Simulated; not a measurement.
## EuZn₂P₂

The computed numbers are results of PBE+U (U_eff = 6 eV on Eu 4f), scalar-relativistic (collinear spin) in a plane-wave PAW code at 420 eV, Γ-centred 8×8×4 mesh, 0.05 eV Gaussian smearing. The datasets are the program's generated set soft_2.

```
Eu P Zn
1.0
     4.09599    0.00000    0.00000
    -2.04800    3.54723    0.00000
     0.00000    0.00000    7.00788
Eu P Zn
1 2 2
Direct
  0.00000 0.00000 0.00000
  0.66667 0.33333 0.72942
  0.33333 0.66667 0.27058
  0.66667 0.33333 0.36778
  0.33333 0.66667 0.63222
```

The chain of runs began from a structure of the Materials Project database, expanded in volume; all values here are this work's own. Such entries can be computed or ordered models and not known phases.

Magnetic state: ferromagnetic, site spin moments Eu 6.87 μB.

Cell and atoms are those of this level's equilibrium.

The cell has space group P-3m1 (read at 0.01 Å). In it the stress is -0.01, -0.01, -0.03, 0.00, 0.00, 0.00 GPa and the largest force component 0.003 eV/Å. Each change below starts from this cell, without further relaxation. Stress is in GPa, positive in compression, in the order xx, yy, zz, yz, xz, xy; energies are counted from the cell above.

Q: What happens when atom 2 (P) is moved by 0.20 Å along z?

A: The energy changes by 117.0 meV per cell, and the force on it along the shift is -1.143 eV/Å (−F/u = 5.71 eV/Å²). Stress: 0.07, 0.07, -1.29, 0.00, 0.00, 0.00. The gap on the mesh goes from 0.30 eV to 0.44 eV. Spin moments: Eu 6.83 μB.
| atom | Fx (eV/Å) | Fy | Fz |
| --- | --- | --- | --- |
| Eu1 | 0.000 | 0.000 | 0.196 |
| P2 | 0.000 | 0.000 | -1.143 |
| P3 | 0.000 | 0.000 | 0.558 |
| Zn4 | 0.000 | 0.000 | 0.173 |
| Zn5 | 0.000 | 0.000 | 0.215 |
In a harmonic crystal the energy would rise by −½F·u = ½ × 5.71 × 0.20² eV = 114.3 meV, which matches.

Q: A single strain component, atoms carried along, gave the stress -0.34, -0.34, -1.27, 0.00, 0.00, 0.00. Which component, and about how large?

A: An engineering strain of 1 % in zz; the energy changes by 4.2 meV per cell.

Q: All atoms and the cell are disturbed at random:
```xyz
5
Lattice="4.0656 0.0470 0.0497 -1.9920 3.4785 -0.0705 0.0850 -0.0903 7.0091" Properties=species:S:1:pos:R:3 pbc="T T T"
Eu    0.0372    0.0291    0.0296
P     2.0739    1.0820    5.1069
P     0.0123    2.3624    1.8601
Zn    2.1097    1.1102    2.5545
Zn    0.0839    2.2867    4.4252
```
Give the energy change, the stress and the forces.

A: 114.7 meV per cell; stress 0.97, 3.94, 0.82, 1.63, -0.84, -1.00 GPa. The gap on the mesh goes from 0.30 eV to 0.03 eV (close to the smearing width).
| atom | Fx (eV/Å) | Fy | Fz |
| --- | --- | --- | --- |
| Eu1 | -0.204 | -0.104 | -0.205 |
| P2 | 0.266 | 0.469 | 0.082 |
| P3 | 0.296 | -0.667 | -0.043 |
| Zn4 | -0.246 | 0.711 | 0.277 |
| Zn5 | -0.112 | -0.409 | -0.111 |

Scalar-relativistic only: spin–orbit splittings of the heavy atoms' levels are missing. Site moments are of spin, integrated over atomic spheres. No antiparallel order was tried.

Time and hardware: 4 timed runs behind this (inputs of 5 atoms) took 8.2 to 40 s of wall time each, on 4 threads of Arm Neoverse V2. Launch command: `dft run input.yaml --threads 4 --pin off --max-ram 7168MiB --backend cpu --events-out ev --progress --plain --runs-dir out`. The hosts were shared, and the program was a development build.
